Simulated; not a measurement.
BaOsO3: convergence with n extra bands

BaOsO3:

```xyz
5
Lattice="4.0642 0.0000 0.0000 0.0000 4.0642 0.0000 0.0000 0.0000 4.0642" Properties=species:S:1:pos:R:3 pbc="T T T"
Os    2.0144    2.0296    2.0590
Ba   -0.0274    0.0176    0.0054
O     1.9778    2.0050    0.0015
O     1.9907   -0.0311    2.0385
O     0.0100    2.0026    2.0036
```

The cell comes from a database or a generator and needn't be the stable form of this composition.

The cell isn't the ideal one: atoms moved at random, drawn with an rms of 0.05 Å.

```yaml
Program: an electronic-structure code
Task: convergence study
Functional: LDA
Potentials_or_basis: built-in PAW
Cutoff: "420 eV (not typed: the program's choice for these potentials)"
k_mesh: 5 × 5 × 5
Occupations: gaussian, width 0.1 eV
Spin: no spin polarisation
```

These are the settings of the first run; the series varies n extra bands, with any setting tied to it.

Hardware: 2 threads of AMD EPYC 9R45 96-Core Processor (Zen 5), on a shared host.

```tsv
n extra bands	energy less the tightest run, at zero smearing (meV/atom)	SCF cycles	CPU time (s)	peak memory (GiB)
1	0.00	7	3.5	0.47
2	0.00	7	3	0.47
4	0.00	7	3.3	0.48
8	0.00	8	3.9	0.49
16	0.00	8	4.2	0.51
32	0.00	8	5.8	0.58
```

Against the tightest run, the energy stays within 1 meV/atom from 1 on. The tightest run that finished is the yardstick and may itself not be fully converged.

 Spin-orbit coupling is left out, which matters for the levels of Ba, Os.
